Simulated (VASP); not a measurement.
LiTaO3, 10 atoms in the cell. Symmetry: R3c, No. 161, trigonal system. The conventional cell has a = 5.154 Å, b = 5.154 Å, c = 13.783 Å, α = 90.00°, β = 90.00°, γ = 120.00°. Around Ta (site symmetry 3) lie 6 O at 1.91 to 2.07 Å. O (site symmetry 1) has 2 Ta at 1.91 to 2.07 Å and 1 Li at 2.04 Å as nearest neighbours. Around Li (site symmetry 3) lie 6 O at 2.04 to 2.31 Å. 

- Program: VASP 6.6.1
- Task: density of states
- Functional: PBE
- Potentials or basis: VASP PAW PBE potentials, release 64 (Ta_pv, O, Li_sv)
- Cutoff: 520 eV
- k mesh: 5 × 5 × 5
- Occupations: fermi-dirac, width 0.05 eV
- Spin: no spin polarisation
- Hubbard terms: Ta d U = 8 eV
- k mesh for the DOS: 8 × 8 × 8
- Occupations for the DOS: tetrahedron
- Further INCAR settings: ALGO = Normal; EDIFF = 1e-07

Potentials or basis: VASP PAW PBE potentials, release 64 (Ta_pv, O, Li_sv).

Command:

```bash
$ cat potpaw_PBE.64/Ta_pv/POTCAR potpaw_PBE.64/O/POTCAR potpaw_PBE.64/Li_sv/POTCAR > POTCAR
$ cp INCAR.step1 INCAR
$ cp KPOINTS.step1 KPOINTS
$ mpirun -np 1 vasp_std > vasp.out
$ cp INCAR.step2 INCAR
$ cp KPOINTS.step2 KPOINTS
$ mpirun -np 1 vasp_std > vasp.out
```

Hardware: 1 thread of AMD EPYC 9R45 96-Core Processor (Zen 5), with other jobs on the host.

How long does it take, and how much memory?

Wall time 3.4 min on 1 thread of AMD EPYC 9R45 96-Core Processor (Zen 5) (shared host), peak memory 0.35 GiB. Counts: scf iterations 9, k points 65.
